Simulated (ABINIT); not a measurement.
# ZrN (Fm-3m) in ABINIT: further runs, part 2 of 2

ABINIT 10.8.3 (patched build). The steps go on from the part before.

## (4) Band structure, LDA

File run.abi:

```
# Datasets: ground state, then fixed potential
ndtset 2

# Pseudopotentials
pp_dirpath "./"
pseudos "Zr.LDA_PW-JTH.xml, N.LDA_PW-JTH.xml"

# Structure
acell 3*1.0
rprim
     0.0000000000     4.3463700866     4.3463700866
     4.3463700866     0.0000000000     4.3463700866
     4.3463700866     4.3463700866     0.0000000000
ntypat 2
znucl 40 7
natom 2
typat 1 2
xred
     0.5000000000     0.5000000000     0.5000000000
     0.0000000000     0.0000000000     0.0000000000

# Plane-wave basis
ecut 680.284656 eV
pawecutdg 47.0

# Exchange and correlation
ixc 7

# Bands and occupations
occopt 3
tsmear 0.05 eV

# SCF cycle
nstep 100

# Output
iomode 3
prtwf 0
prteig 0
prtebands 0
enunit 1
prtden1 1

# Dataset 1
kptopt1 1
ngkpt1 10 10 10
nshiftk1 1
shiftk1 0.0 0.0 0.0
nband1 13
tolvrs1 1.0e-9

# Dataset 2: bands along G-X-W-K-G-L-U-W-L-K
iscf2 -2
getden2 1
nband2 17
nbdbuf2 2
tolwfr2 1.0e-12
kptopt2 -9
ndivsm2 5
prteig2 1
prtvol2 -3
kptbounds2
     0.0000000000     0.0000000000     0.0000000000
     0.5000000000     0.0000000000     0.5000000000
     0.5000000000     0.2500000000     0.7500000000
     0.3750000000     0.3750000000     0.7500000000
     0.0000000000     0.0000000000     0.0000000000
     0.5000000000     0.5000000000     0.5000000000
     0.6250000000     0.2500000000     0.6250000000
     0.5000000000     0.2500000000     0.7500000000
     0.5000000000     0.5000000000     0.5000000000
     0.3750000000     0.3750000000     0.7500000000
```

Potentials or basis: JTH PAW LDA v2.0.

The run is started by

```sh
$ abinit run.abi > log 2>&1
```

run.abo:

```text
.Version 10.8.3 of ABINIT
 DATASET    1 : space group Fm -3 m (#225); Bravais cF (face-center cubic)
================================================================================
 Values of the parameters that define the memory need for DATASET  1.
     intxc =       0    ionmov =       0      iscf =      17    lmnmax =      18
     lnmax =       6     mgfft =      30  mpssoang =       3    mqgrid =    3001
     natom =       2  nloc_mem =       2    nspden =       1   nspinor =       1
    nsppol =       1      nsym =      48    n1xccc =       1    ntypat =       2
    occopt =       3   xclevel =       1
       mpw =         991          nfft =       27000          nkpt =          47
 PAW method is used; the additional fine FFT grid is defined by:
   mgfftf=        40    nfftf =     64000
================================================================================
================================================================================

 DATASET    2 : space group Fm -3 m (#225); Bravais cF (face-center cubic)
================================================================================
 Values of the parameters that define the memory need for DATASET  2.
     intxc =       0    ionmov =       0      iscf =      -2    lmnmax =      18
     lnmax =       6     mgfft =      30  mpssoang =       3    mqgrid =    3001
     natom =       2  nloc_mem =       2    nspden =       1   nspinor =       1
    nsppol =       1      nsym =      48    n1xccc =       1    ntypat =       2
    occopt =       3   xclevel =       1
[... 975 lines left out ...]
 kpt#   4, nband= 17, wtk=  1.00000, kpt=  0.1071  0.0000  0.1071 (reduced coord)
 -35.45733  -13.28397  -13.19274  -13.19274   -1.76811    9.81569   10.97885   10.97885
  13.05615   14.42186   14.42186   15.66626   16.44480   18.17107   24.13733   33.82776
  33.82777
 kpt#   5, nband= 17, wtk=  1.00000, kpt=  0.1429  0.0000  0.1429 (reduced coord)
[... 317 lines left out ...]
  14.54584   16.84010   17.16751   19.43071   20.65762   23.21205   25.09496   26.63473
  28.30526
 kpt#  85, nband= 17, wtk=  1.00000, kpt=  0.4028  0.4028  0.6944 (reduced coord)
 -35.30605  -13.97837  -13.70468  -13.37152   -0.68324    7.94069    9.11333    9.16771
  14.09071   16.97290   17.28341   19.22834   20.35269   23.84620   24.90607   26.45536
  28.92270
 kpt#  86, nband= 17, wtk=  1.00000, kpt=  0.3889  0.3889  0.7222 (reduced coord)
 -35.30142  -13.91602  -13.77523  -13.39492   -0.82011    8.23870    9.20695    9.35742
  13.65768   17.14657   17.43212   19.10996   20.01233   24.22371   24.69205   26.45858
  29.45547
 kpt#  87, nband= 17, wtk=  1.00000, kpt=  0.3750  0.3750  0.7500 (reduced coord)
 -35.29872  -13.90934  -13.77683  -13.41487   -0.93242    8.49933    9.25636    9.54357
  13.25509   17.33618   17.60282   19.10238   19.63924   24.31558   24.32410   26.83181
  29.67021

== END DATASET(S) ==============================================================
================================================================================

 -outvars: echo values of variables after computation  --------
            acell      1.0000000000E+00  1.0000000000E+00  1.0000000000E+00 Bohr
           etotal1    -5.7861300380E+01
            fcart1    -0.0000000000E+00 -0.0000000000E+00 -0.0000000000E+00
                      -0.0000000000E+00 -0.0000000000E+00 -0.0000000000E+00
            rprim      0.0000000000E+00  4.3463700866E+00  4.3463700866E+00
                       4.3463700866E+00  0.0000000000E+00  4.3463700866E+00
                       4.3463700866E+00  4.3463700866E+00  0.0000000000E+00
           strten1     4.4611056668E-04  4.4611056668E-04  4.4611056668E-04
                       0.0000000000E+00  0.0000000000E+00  0.0000000000E+00
           xangst      2.2999999984E+00  2.2999999984E+00  2.2999999984E+00
                       0.0000000000E+00  0.0000000000E+00  0.0000000000E+00
             xred      5.0000000000E-01  5.0000000000E-01  5.0000000000E-01
                       0.0000000000E+00  0.0000000000E+00  0.0000000000E+00
 Calculation completed.
```

Results:

```yaml
Free_energy: -1574.4862 eV
Band_gap_on_the_k_mesh: none (metal or under the smearing width)
Valence_electrons_inside_the_program's_atomic_spheres: Zr 9.07; N 2.56
```

Levels at the corners of the path, in eV from the Fermi level:
```csv
point,band 6,band 7,band 8,band 9,band 10,band 11
Γ,-2.65,-2.65,-2.65,-0.44,-0.44,-0.44
X,-4.56,-3.48,-3.16,-3.16,3.29,4.47
W,-5.42,-4.74,-4.74,0.98,0.98,4.48
K,-5.49,-4.73,-4.45,-0.74,3.35,3.61
Γ,-2.65,-2.65,-2.65,-0.44,-0.44,-0.44
L,-7.65,-5.67,-5.67,2.95,3.02,3.02
U,-5.49,-4.73,-4.45,-0.74,3.35,3.61
W,-5.42,-4.74,-4.74,0.98,0.98,4.48
L,-7.65,-5.67,-5.67,2.95,3.02,3.02
K,-5.49,-4.73,-4.45,-0.74,3.35,3.61
```

Caveat: the cutoff is too short for stress, so the log's stress isn't used.

## (5) Equation of state, PBE

File run.abi:

```
# Datasets: one volume each
ndtset 7
getwfk -1
scalecart1 3*0.9795861087
scalecart2 3*0.9864848297
scalecart3 3*0.9932883884
scalecart4 3*1.0000000000
scalecart5 3*1.0066227096
scalecart6 3*1.0131594038
scalecart7 3*1.0196128224

# Pseudopotentials
pp_dirpath "./"
pseudos "Zr.GGA_PBE-JTH.xml, N.GGA_PBE-JTH.xml"

# Structure
acell 3*1.0 Angstrom
rprim
     0.0000000000     2.3000000000     2.3000000000
     2.3000000000     0.0000000000     2.3000000000
     2.3000000000     2.3000000000     0.0000000000
ntypat 2
znucl 40 7
natom 2
typat 1 2
xred
     0.5000000000     0.5000000000     0.5000000000
     0.0000000000     0.0000000000     0.0000000000

# Plane-wave basis
ecut 31.0
pawecutdg 53.0

# k points
kptopt 1
ngkpt 10 10 10
nshiftk 1
shiftk 0.0 0.0 0.0

# Exchange and correlation
ixc 11

# Bands and occupations
nband 13
occopt 3
tsmear 0.05 eV

# SCF cycle
nstep 100
tolvrs 1.0e-9

# Output
iomode 3
prtwf 1
prtden 0
prteig 0
prtebands 0
```

Potentials or basis: JTH PAW PBE v2.0.

The run is started by

```sh
$ abinit run.abi > log 2>&1
```

run.abo:

```text
.Version 10.8.3 of ABINIT
 DATASET    1 : space group Fm -3 m (#225); Bravais cF (face-center cubic)
================================================================================
 Values of the parameters that define the memory need for DATASET  1.
     intxc =       0    ionmov =       0      iscf =      17    lmnmax =      18
     lnmax =       6     mgfft =      32  mpssoang =       3    mqgrid =    3001
     natom =       2  nloc_mem =       2    nspden =       1   nspinor =       1
    nsppol =       1      nsym =      48    n1xccc =       1    ntypat =       2
    occopt =       3   xclevel =       2
       mpw =        1295          nfft =       32768          nkpt =          47
 PAW method is used; the additional fine FFT grid is defined by:
   mgfftf=        40    nfftf =     64000
================================================================================
================================================================================
[... 71 lines left out ...]
 DATASET    7 : space group Fm -3 m (#225); Bravais cF (face-center cubic)
================================================================================
 Values of the parameters that define the memory need for DATASET  7.
     intxc =       0    ionmov =       0      iscf =      17    lmnmax =      18
     lnmax =       6     mgfft =      32  mpssoang =       3    mqgrid =    3001
     natom =       2  nloc_mem =       2    nspden =       1   nspinor =       1
    nsppol =       1      nsym =      48    n1xccc =       1    ntypat =       2
    occopt =       3   xclevel =       2
       mpw =        1452          nfft =       32768          nkpt =          47
 PAW method is used; the additional fine FFT grid is defined by:
   mgfftf=        45    nfftf =     91125
================================================================================
================================================================================

--------------------------------------------------------------------------------
------------- Echo of variables that govern the present computation ------------
--------------------------------------------------------------------------------
 -outvars: echo values of preprocessed input variables --------
            acell      1.8897261259E+00  1.8897261259E+00  1.8897261259E+00 Bohr
              amu      9.12240000E+01  1.40067400E+01
             ecut      3.10000000E+01 Hartree
           getwfk          -1
              ixc          11
           jdtset        1    2    3    4    5    6    7
         kptrlatt       10    0    0      0   10    0      0    0   10
          kptrlen1     6.02121755E+01
          kptrlen2     6.06362189E+01
          kptrlen3     6.10544129E+01
          kptrlen4     6.14669553E+01
          kptrlen5     6.18740331E+01
          kptrlen6     6.22758238E+01
          kptrlen7     6.26724958E+01
            natom           2
            nband          13
           ndtset           7
            ngfft          32      32      32
          ngfftdg1         40      40      40
          ngfftdg2         40      40      40
          ngfftdg3         45      45      45
          ngfftdg4         45      45      45
          ngfftdg5         45      45      45
          ngfftdg6         45      45      45
          ngfftdg7         45      45      45
             nkpt          47
            nstep         100
             nsym          48
           ntypat           2
           occopt           3
        pawecutdg      5.30000000E+01 Hartree
         pawxcdev           0
           prtden           0
        prtebands           0
           prteig           0
            rprim1     0.0000000000E+00  2.2530480500E+00  2.2530480500E+00
                       2.2530480500E+00  0.0000000000E+00  2.2530480500E+00
                       2.2530480500E+00  2.2530480500E+00  0.0000000000E+00
[... 35 lines left out ...]
           xangst7     2.3451094915E+00  2.3451094915E+00  2.3451094915E+00
                       0.0000000000E+00  0.0000000000E+00  0.0000000000E+00
            xcart1     4.2576437630E+00  4.2576437630E+00  4.2576437630E+00
                       0.0000000000E+00  0.0000000000E+00  0.0000000000E+00
            xcart2     4.2876281576E+00  4.2876281576E+00  4.2876281576E+00
                       0.0000000000E+00  0.0000000000E+00  0.0000000000E+00
            xcart3     4.3171989417E+00  4.3171989417E+00  4.3171989417E+00
                       0.0000000000E+00  0.0000000000E+00  0.0000000000E+00
            xcart4     4.3463700896E+00  4.3463700896E+00  4.3463700896E+00
                       0.0000000000E+00  0.0000000000E+00  0.0000000000E+00
            xcart5     4.3751548365E+00  4.3751548365E+00  4.3751548365E+00
                       0.0000000000E+00  0.0000000000E+00  0.0000000000E+00
            xcart6     4.4035657287E+00  4.4035657287E+00  4.4035657287E+00
                       0.0000000000E+00  0.0000000000E+00  0.0000000000E+00
            xcart7     4.4316146742E+00  4.4316146742E+00  4.4316146742E+00
                       0.0000000000E+00  0.0000000000E+00  0.0000000000E+00
             xred      5.0000000000E-01  5.0000000000E-01  5.0000000000E-01
                       0.0000000000E+00  0.0000000000E+00  0.0000000000E+00
            znucl       40.00000    7.00000

================================================================================

 chkinp: Checking input parameters for consistency, jdtset=   1.

 chkinp: Checking input parameters for consistency, jdtset=   2.
[... 40 lines left out ...]
 getcut: wavevector=  0.0000  0.0000  0.0000  ngfft=  40  40  40
         ecut(hartree)=     53.000   => boxcut(ratio)=   2.02709

--- Pseudopotential description ------------------------------------------------
- pspini: atom type   1  psp file is ./Zr.GGA_PBE-JTH.xml
 Pseudopotential format is: paw10
 basis_size (lnmax)=  6 (lmn_size= 18), orbitals=   0   0   1   1   2   2
 Spheres core radius: rc_sph= 2.22030268
 Shapefunction is BESSEL type: shapef(r,l)=aa(1,l)*jl(q(1,l)*r)+aa(2,l)*jl(q(2,l)*r)
 Radius for shape functions =  2.22030268
 Compensation charge density is not taken into account in XC energy/potential

- pspini: atom type   2  psp file is ./N.GGA_PBE-JTH.xml
 Pseudopotential format is: paw10
 basis_size (lnmax)=  4 (lmn_size=  8), orbitals=   0   0   1   1
 Spheres core radius: rc_sph= 1.20497474
 Shapefunction is SIN type: shapef(r)=[sin(pi*r/rshp)/(pi*r/rshp)]**2
 Radius for shape functions =  1.00243812
 Compensation charge density is not taken into account in XC energy/potential

   3.17775973E+02                                ecore*ucvol(ha*bohr**3)
--------------------------------------------------------------------------------

[... 1253 lines left out ...]
-Cartesian components of stress tensor (GPa)         [Pressure= -1.3627E+01 GPa]
- sigma(1 1)=  1.36267348E+01  sigma(3 2)=  0.00000000E+00
- sigma(2 2)=  1.36267348E+01  sigma(3 1)=  0.00000000E+00
- sigma(3 3)=  1.36267348E+01  sigma(2 1)=  0.00000000E+00

== END DATASET(S) ==============================================================
================================================================================

 -outvars: echo values of variables after computation  --------
            acell      1.8897261259E+00  1.8897261259E+00  1.8897261259E+00 Bohr
           etotal1    -5.7666093414E+01
           etotal2    -5.7667551306E+01
           etotal3    -5.7668330532E+01
           etotal4    -5.7668502677E+01
           etotal5    -5.7668128247E+01
           etotal6    -5.7667262214E+01
           etotal7    -5.7665954209E+01
            fcart1    -0.0000000000E+00 -0.0000000000E+00 -0.0000000000E+00
                      -0.0000000000E+00 -0.0000000000E+00 -0.0000000000E+00
            fcart2    -0.0000000000E+00 -0.0000000000E+00 -0.0000000000E+00
                      -0.0000000000E+00 -0.0000000000E+00 -0.0000000000E+00
            fcart3    -0.0000000000E+00 -0.0000000000E+00 -0.0000000000E+00
                      -0.0000000000E+00 -0.0000000000E+00 -0.0000000000E+00
            fcart4    -0.0000000000E+00 -0.0000000000E+00 -0.0000000000E+00
                      -0.0000000000E+00 -0.0000000000E+00 -0.0000000000E+00
            fcart5    -0.0000000000E+00 -0.0000000000E+00 -0.0000000000E+00
                      -0.0000000000E+00 -0.0000000000E+00 -0.0000000000E+00
[... 38 lines left out ...]
                       0.0000000000E+00  0.0000000000E+00  0.0000000000E+00
           xangst1     2.2530480500E+00  2.2530480500E+00  2.2530480500E+00
                       0.0000000000E+00  0.0000000000E+00  0.0000000000E+00
           xangst2     2.2689151083E+00  2.2689151083E+00  2.2689151083E+00
                       0.0000000000E+00  0.0000000000E+00  0.0000000000E+00
           xangst3     2.2845632933E+00  2.2845632933E+00  2.2845632933E+00
                       0.0000000000E+00  0.0000000000E+00  0.0000000000E+00
           xangst4     2.3000000000E+00  2.3000000000E+00  2.3000000000E+00
                       0.0000000000E+00  0.0000000000E+00  0.0000000000E+00
           xangst5     2.3152322321E+00  2.3152322321E+00  2.3152322321E+00
                       0.0000000000E+00  0.0000000000E+00  0.0000000000E+00
           xangst6     2.3302666287E+00  2.3302666287E+00  2.3302666287E+00
                       0.0000000000E+00  0.0000000000E+00  0.0000000000E+00
           xangst7     2.3451094915E+00  2.3451094915E+00  2.3451094915E+00
                       0.0000000000E+00  0.0000000000E+00  0.0000000000E+00
             xred      5.0000000000E-01  5.0000000000E-01  5.0000000000E-01
                       0.0000000000E+00  0.0000000000E+00  0.0000000000E+00
 Calculation completed.
```

What came out:

```
Equilibrium volume                      : 12.12 Å³/atom
Bulk modulus                            : 249 GPa
Pressure derivative of the bulk modulus : 4.3
```

Energy against volume, from the lowest point:
| volume (Å³/atom) | energy (meV/atom) |
| --- | --- |
| 11.437 | 32.78 |
| 11.680 | 12.94 |
| 11.924 | 2.34 |
| 12.167 | 0.00 |
| 12.410 | 5.09 |
| 12.654 | 16.88 |
| 12.897 | 34.67 |

Caveat: pressures at fixed basis lie under the slope of the energies.

## (6) The runs side by side

```csv
task,level,potentials or basis,spin,cutoff (eV),fine-grid cutoff,gap on the mesh (eV),V0 of scaled cells (Å³/atom),B0 (GPa)
band structure,PBE,JTH PAW PBE v2.0,"SOC, no magnetisation",680,1278.94 eV,none,-,-
equation of state,revPBE,JTH PAW PBE v2.0,off,680,1278.94 eV,-,12.25,240
band structure,LDA,JTH PAW LDA v2.0,off,680,1278.94 eV,none,-,-
equation of state,PBE,JTH PAW PBE v2.0,off,844,1442.2 eV,-,12.12,249
```

Alike in all rows: cell as given; k mesh 10 × 10 × 10; smearing fermi-dirac 0.05 eV.

Caveats: pressures at fixed basis lie under the slope of the energies (some runs); the PAW data sets were made with another functional, which shifts forces and pressure a little (some runs).

Total energies depend on the potentials used, so only differences within one code and one set of settings carry meaning.
